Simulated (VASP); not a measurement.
Input of a VASP 6.6.1 run:

INCAR

```
PREC = Accurate ; ENCUT = 500
EDIFF = 1E-6 ; ISMEAR = 0
SIGMA = 0.02 ; LREAL = F
LASPH = T ; NELM = 100
ALGO = Normal ; ISIF = 2
LWAVE = F ; LCHARG = F
GGA = PE
```

File KPOINTS:

```
regular mesh
0
Gamma
  4 4 4
```

Contents of POSCAR:

```
HgSe
1.0
    0.0000000000      2.9046120000      2.9046120000
    2.9046120000      0.0000000000      2.9046120000
    2.9046120000      2.9046120000      0.0000000000
Hg Se
1 1
Direct
    0.0000000000      0.0000000000      0.0000000000
    0.5000000000      0.5000000000      0.5000000000
```

Potentials or basis: VASP PAW PBE potentials, release 64 (Hg_sv_GW, Se_GW).

Command:

```console
$ cat potpaw_PBE.64/Hg_sv_GW/POTCAR potpaw_PBE.64/Se_GW/POTCAR > POTCAR
$ mpirun -np 1 vasp_std > vasp.out
```

Task: Predict the pressure.

Result: -0.3 GPa.

Task: Estimate the band gap on the k mesh.

Result: None (metal or under the smearing width).

Caveat: the k mesh is coarse (spacing up to 0.47 Å⁻¹), so the values aren't converged. Spin-orbit coupling is left out, which matters for the levels of Hg.

Run time: the PBE single point behind this (2 atoms in its input) took 6.9 s of wall time on one MPI rank of Intel Xeon 6975P-C (Granite Rapids). The host was shared with other jobs.
